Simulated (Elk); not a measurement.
PbS (Galena) in Elk: convergence with k mesh

Crystal: PbS (Galena).

```
CELL_PARAMETERS angstrom
0.00000 2.96575 2.96575
2.96575 0.00000 2.96575
2.96575 2.96575 0.00000
ATOMIC_POSITIONS crystal
Pb 0.00000 0.00000 0.00000
S 0.50000 0.50000 0.50000
```

| Item | Value |
| --- | --- |
| Program | Elk 11.2.3 (patched build) |
| Task | convergence study |
| Functional | LDA |
| Potentials or basis | APW+lo |
| rgkmax | 8 |
| k mesh | 2 × 2 × 2 |
| Occupations | fermi-dirac, width 0.05 eV |
| Spin | no spin polarisation |

These are the settings of the first run; the series varies k mesh, with any setting tied to it.

Hardware: 4 threads of AMD EPYC 9R14 (Zen 4), on a shared host.

Task: The values tried are 2 × 2 × 2, 3 × 3 × 3, 4 × 4 × 4, 5 × 5 × 5, 6 × 6 × 6, 8 × 8 × 8, 10 × 10 × 10, 12 × 12 × 12, loosest first. From which on does the energy stay within 1 meV/atom of the tightest run that finished?

Result: From 8 × 8 × 8 on.

| k mesh | energy less the tightest run, at zero smearing (meV/atom) | SCF cycles | CPU time (s) | peak memory (GiB) |
| --- | --- | --- | --- | --- |
| 2 × 2 × 2 | 723.80 | 19 | 8.9 | 0.13 |
| 3 × 3 × 3 | -61.88 | 16 | 8.2 | 0.11 |
| 4 × 4 × 4 | 7.53 | 16 | 9.9 | 0.12 |
| 5 × 5 × 5 | -7.64 | 17 | 11 | 0.13 |
| 6 × 6 × 6 | -1.25 | 16 | 13 | 0.13 |
| 8 × 8 × 8 | -0.38 | 16 | 17 | 0.14 |
| 10 × 10 × 10 | 0.01 | 17 | 25 | 0.15 |
| 12 × 12 × 12 | 0.00 | 17 | 33 | 0.16 |

Meshes of other sizes hit other points, so gaps and Fermi surfaces needn't settle smoothly. The tightest run that finished is the yardstick and may itself not be fully converged.

Caveat, for the tightest run too: spin-orbit coupling is left out, which as a rule narrows the gap of such compounds by several tenths of an eV; some core charge leaks from the spheres.
